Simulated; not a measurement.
## Settings compared: TiFeO3

Run with:

```bash
dft run input.yaml --threads 1 --pin off --max-ram 2560MiB --backend cpu --events-out ev --progress --plain --runs-dir out
```

Input:

```yaml
crystal:
  lattice:
    - [2.59903434, 1.50055615, 4.7925072]
    - [-2.59903434, 1.50055615, 4.7925072]
    - [0.0, -3.00110214, 4.7925072]
  atoms:
    - { symbol: Fe, position: [0.3565, 0.3565, 0.3565] }
    - { symbol: Fe, position: [0.6435, 0.6435, 0.6435] }
    - { symbol: Ti, position: [0.14696, 0.14696, 0.14696] }
    - { symbol: Ti, position: [0.85304, 0.85304, 0.85304] }
    - { symbol: O, position: [0.56343, 0.95053, 0.22041] }
    - { symbol: O, position: [0.22041, 0.56343, 0.95053] }
    - { symbol: O, position: [0.95053, 0.22041, 0.56343] }
    - { symbol: O, position: [0.43657, 0.04947, 0.77959] }
    - { symbol: O, position: [0.77959, 0.43657, 0.04947] }
    - { symbol: O, position: [0.04947, 0.77959, 0.43657] }
  symmetry: { tolerance: 0.0003 }
kpoints:
  mp_grid: { grid: [4, 4, 4], shift: [0, 0, 0] }
magnetization:
  spin_polarized: false
scf:
  occupations: { method: fermi_dirac, width: 0.0218 }
hamiltonian:
  pseudopotentials: { kind: paw }
  xc: r2scan
basis:
  ecutwfc: 500
output:
  forces: true
  stress: true
  eigenvalues: true
```

Origin of the cell: a database entry, scaled a little.

Output of this run (shortened):

```
Warning: crystal.lattice misses the space group found at crystal.symmetry.tolerance 3.0e-4 in a digit that the deck types, which is why this is a warning: making the lattice exact moves one o […]
Pseudopotentials: kind: paw
Pseudopotential: Fe, paw, valence charge 16, recommended cutoff 500 eV (meta_gga), Fe.paw
Pseudopotential: Ti, paw, valence charge 12, recommended cutoff 500 eV (meta_gga), Ti.paw
Pseudopotential: O, paw, valence charge 6, recommended cutoff 500 eV (meta_gga), O.paw
Functional definition: r2SCAN
  exchange = r2scan_x(k0 = k0, k1 = k1, a1 = a1)
  correlation = r2scan_c
Crystal: 10 atoms, lattice volume = 112.144 Å³
Basis set: ecut = 500 eV, 2867 PW (Γ), exchange–correlation on 180×180×180 points (64 copies of the dense FFT grid, shifted against one another)
Bands: 56, of which v1, the nominal top of the filled ones, is band 46 counted from 1 (45 counted from 0)
[… 12 lines left out …]
Initial density: superposition of atomic densities (neutral atoms: chi_scale 0, normalization atom), corrected by the library's trained network
Functional: x = r2scan, c = r2scan; τ floored in thin density (d = 2e-4 eV/Å³)
SCF iter   1: F=—  HF=-17397.209929 eV  Δρ=3.95e-2  dr2=1.64e0  dr2_τ=6.71e-1  defer=1
SCF iter   2: F=—  HF=-17397.377164 eV  Δρ=1.87e-2  dr2=1.86e-1  dr2_τ=6.06e-2  defer=45
SCF iter   3: F=—  HF=-17397.390826 eV  Δρ=1.11e-2  dr2=5.09e-2  dr2_τ=3.74e-3  defer=31
SCF iter   4: F=—  HF=-17397.412247 eV  Δρ=8.08e-3  dr2=6.02e-2  dr2_τ=1.70e-3  defer=30
SCF iter   5: F=—  HF=-17397.405962 eV  Δρ=1.96e-3  dr2=5.67e-3  dr2_τ=1.62e-4  defer=30
SCF iter   6: F=—  HF=-17397.405575 eV  Δρ=4.98e-4  dr2=2.84e-4  dr2_τ=1.87e-5  defer=30
SCF iter   7: F=—  HF=-17397.405587 eV  Δρ=1.63e-4  dr2=1.89e-5  dr2_τ=8.40e-7  defer=30
SCF iter   8: F=—  HF=-17397.405767 eV  Δρ=5.16e-5  dr2=1.79e-6  dr2_τ=6.81e-8  defer=30
SCF iter   9: F=—  HF=-17397.405767 eV  Δρ=2.85e-5  dr2=5.72e-7  dr2_τ=2.24e-8  defer=30
SCF iter  10: F=-17397.405768 eV  HF=-17397.405768 eV  Δρ=8.13e-6  dr2=2.01e-8  dr2_τ=1.31e-9
SCF 1 converged in 10 iterations: F = -17397.405768 eV  dr2 = 2.01e-8
SCF converged after 10 iterations
Free energy (F): -17397.405768 eV
Harris-Foulkes:  -17397.405768 eV  (|F-HF|=7.13e-10)
Internal energy: -17397.405768 eV  (E = F + TS)
E sigma→0 (E₀):  -17397.405768 eV
Fermi energy:    10.481498 eV
--- Per-component energies (eV) ---
  E_band       = -1157.146704
  E_kinetic    = 2273.745813
  E_local      = -9111.270397  (includes V_loc(G=0)·N_el)
  E_nonlocal   = 747.417346
  E_hartree    = 3644.408319
  E_xc         = -845.021753
  E_vxc        = -1223.125314  (∫ρ·V_xc dr)
  E_paw        = -5826.666402  (= ΣΔE_a)
  E_vpaw       = -1214.512616  (= ΣTr[D̂ρ^β])
  E_aug_tail   = 0.006865  (compensation charges beyond the density's cutoff)
  E_vtau       = 81.774728  (kinetic-family band-sum trace: ∫τ·v_τ [+ j·A + Jᵃ·Aᵃ] dr)
  E_ewald      = -8278.748049
  E_core_change = -1.277510  (= ΣΔE_core)
  E_smearing   = -0.000000  (= −TS)
  Σ components = -17397.405768   (vs F -17397.405768, Δ=0.00e0)
--- Forces (eV/Å), atoms counted from 1 ---
  atom   1  Fe    -0.000000    -0.000000    -1.379729
  atom   2  Fe     0.000000     0.000000     1.379729
[… 3 lines left out …]
  atom   6  O      0.534688     0.281405     0.584870
  atom   7  O     -0.511048     0.322351     0.584870
  atom   8  O      0.023640     0.603756    -0.584870
  atom   9  O     -0.534688    -0.281405    -0.584870
  atom  10  O      0.511048    -0.322351    -0.584870
  max |Σ_I F_I| component: 2.22e-16 eV/Å
--- Stress (GPa, compression-positive) ---
      -21.085190       0.000347      -0.000000
       -0.000347     -21.085190      -0.000001
        0.000000      -0.000001     -22.868916
  P = ⅓ Tr σ = -21.6798 GPa (-216.798 kbar)
```

The same input was run again with these changes:

1. `hamiltonian.hubbard` default → { sites: [{ species: Ti, l: d, u_eff: 6.0 }], double_counting: fll }
2. `scf.algorithm` default → direct_min; `scf.mixing.algorithm` default → msr1; `scf.mixing.beta` default → 0.2; `scf.mixing.ndim` default → 4
3. `hamiltonian.xc` r2scan → pbe; `total_charge` default → -1
4. `scf.initial_density.chi_scale` default → 0.1

```json
{"run": "base", "end": "converged", "SCF iterations": "10", "P (GPa)": "-21.68", "max force component (eV/Å)": "1.380", "moment (μB)": "–", "ΔE(σ→0) (meV/atom)": "0"}
{"run": "1", "end": "converged", "SCF iterations": "17", "P (GPa)": "-18.24", "max force component (eV/Å)": "1.367", "moment (μB)": "–", "ΔE(σ→0) (meV/atom)": "–"}
{"run": "2", "end": "converged", "SCF iterations": "9", "P (GPa)": "-21.68", "max force component (eV/Å)": "1.380", "moment (μB)": "–", "ΔE(σ→0) (meV/atom)": "0.00"}
{"run": "3", "end": "converged", "SCF iterations": "11", "P (GPa)": "–", "max force component (eV/Å)": "1.141", "moment (μB)": "–", "ΔE(σ→0) (meV/atom)": "–"}
{"run": "4", "end": "converged", "SCF iterations": "17", "P (GPa)": "-21.68", "max force component (eV/Å)": "1.380", "moment (μB)": "–", "ΔE(σ→0) (meV/atom)": "0.00"}
```

Energies are compared only where functional, datasets, charge and starting cell are the same.

Run 3: charged cell with a uniform background, whose pressure depends on convention; no spin polarisation, so a magnetic state may lie lower; the k mesh is coarse if the cell is a metal.

The base run took 11 s on 1 thread of AMD EPYC 7R13 Processor (Zen 3), with other jobs on the host, peak memory 0.97 GiB, from the program's own first density.
